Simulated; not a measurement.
**Rb₂HfF₆: pressure and gap against volume**

A database entry relaxed whole under r2SCAN (P-3m1):

```yaml
crystal:
  lattice:
    - [6.10705, 0.00000, 0.00000]
    - [-3.05353, 5.28886, 0.00000]
    - [0.00000, 0.00000, 4.77055]
  atoms:
    - { symbol: Rb, position: [0.33333, 0.66667, 0.69626] }
    - { symbol: Rb, position: [0.66667, 0.33333, 0.30374] }
    - { symbol: Hf, position: [0.00000, 0.00000, 0.00000] }
    - { symbol: F, position: [0.15844, 0.84156, 0.23036] }
    - { symbol: F, position: [0.15844, 0.31688, 0.23036] }
    - { symbol: F, position: [0.68312, 0.84156, 0.23036] }
    - { symbol: F, position: [0.84156, 0.15844, 0.76964] }
    - { symbol: F, position: [0.31688, 0.15844, 0.76964] }
    - { symbol: F, position: [0.84156, 0.68312, 0.76964] }
```

The cell was scaled uniformly, its shape held, and the atoms relaxed at each volume with plane-wave PAW DFT (r2SCAN, 500 eV, 6×6×6 Γ-centred mesh, fermi-dirac occupations of width 0.020 eV; no spin, no spin-orbit coupling). One row is withheld.

```
volume (Å³/atom)  energy over the lowest (meV/atom)  pressure (GPa)  gap over mesh and path (eV)
          16.093                                6.3            2.12                        8.299
          16.436                                  ?               ?                            ?
          16.778                                0.7            0.61                        8.219
          17.121                                0.0           -0.01                        8.179
          17.463                                0.6           -0.51                        8.125
          17.805                                2.2           -0.99                        8.051
          18.148                                4.7           -1.39                        7.978
```

**Question.** Fit the pressures of the other rows to the third-order Birch-Murnaghan form.

**Answer.** With f = [(V₀/V)^(2/3) − 1]/2 and P = 3B₀f(1 + 2f)^(5/2)[1 + 3(B₀′ − 4)f/2], least squares gives V₀ = 17.12 Å³ an atom, B₀ = 28.4 GPa and B₀′ = 6.1; the rows miss the fit by 0.02 GPa. The slope of the energies differs from these pressures by less than 0.05 GPa.

**Question.** How does the gap move with volume?

**Answer.** A parabola in ln(V/V₀) through the other rows has the slope dE_g/d ln V = -2.7 eV at V₀, so by B₀ the gap moves by +95 meV a GPa at this fixed shape: it widens under pressure.

**Question.** What does the withheld row hold?

**Answer.** The fit gives 1.31 GPa at 16.436 Å³; the run gave 1.32 GPa and 2.7 meV an atom. Its gap is 8.268 eV, against 8.266 eV from the parabola.

Caveats: the shape of the cell was held, so B₀ is an upper bound where the axes differ in stiffness; 0 K, fixed nuclei; the symmetry was kept, and this need not be the phase that is stable at 0 K; one mesh for all volumes; r2SCAN gaps lie as a rule under measured ones; the slope of the gap can be off by tens of per cent, more where shallow d levels or spin-orbit coupling act on the edges; pressure is positive in compression.

Timing: 8 timed runs behind this (inputs of 9 atoms) took 20 to 36 s of wall time each (median 32 s), on 4 threads of Intel Xeon Platinum 8488C (Sapphire Rapids). Launch command: `dft run input.yaml --threads 4 --pin off --max-ram 10240MiB --backend cpu --events-out ev --progress --plain --runs-dir out`. The hosts were shared with other jobs. The program was a development build.
